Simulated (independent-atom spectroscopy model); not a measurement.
## K₂PtI₆: microprobe k-ratios

Material: K₂PtI₆, density 4.91 g/cm³ (from a DFT-relaxed cell). Simulated microprobe data: single-scattering Monte Carlo (8000 tracks, Dirac elastic cross sections, Joy-Luo stopping), k-ratios against notional pure-element standards, absorption on the way out, no fluorescence or Coster-Kronig feeding. H to Be give no line.

Beam 20 keV at normal incidence, take-off angle 40°.

```
 line  mass share (%)  k-ratio  k / mass fraction  escaping fraction  mean depth (nm)
 K Kα             7.6   0.0735               0.97               0.74              550
Pt Mα            18.9    0.144               0.76               0.54              580
 I Lα            73.6    0.683               0.93               0.81              530
```

Run: 0.99 s of CPU time on 1 thread of Intel(R) Xeon(R) Processor @ 2.60GHz (shared host), peak memory 0.87 GiB. The time includes the standards where they had not yet been cached.
